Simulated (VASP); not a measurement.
# Born charge from the Berry-phase polarisation in VASP: time against plane-wave cutoff (eV)

VASP 6.6.1. In each row only this setting changes. Both runs of a row used the same kind of processor and as many cores (2 or 4) on a shared host; rows can differ in both.

| Material | Functional | Atoms | Plane-wave cutoff (eV), loosest | Time (s) | Plane-wave cutoff (eV), tightest | Time (s) | Ratio |
|---|---|---|---|---|---|---|---|
| LiH (Fm-3m) | r2SCAN | 2 | 400 | 13 | 800 | 28 | 2.2 |
| MgO (Fm-3m) | LDA | 2 | 320 | 34 | 640 | 54 | 1.6 |
| GaN (P6_3mc) | r2SCAN | 4 | 320 | 41 | 640 | 63 | 1.5 |
| CdTe (F-43m) | PBE | 2 | 220 | 51 | 440 | 86 | 1.7 |
| ZnS (F-43m) | r2SCAN | 2 | 220 | 42 | 440 | 108 | 2.6 |
| AlP (F-43m) | PBE | 2 | 200 | 37 | 410 | 115 | 3.1 |
| SiC (F-43m) | PBE | 2 | 320 | 66 | 640 | 162 | 2.5 |
| ZnS (P6_3mc) | PBE | 4 | 220 | 97 | 440 | 303 | 3.1 |
| KNbO₃ (Pm-3m) | LDA | 5 | 320 | 182 | 640 | 522 | 2.9 |

The tightest run takes 1.5 to 3.1 times as long as the loosest, 2.5 times in the median. These times include fixed costs, such as the start and steps that the setting doesn't touch.
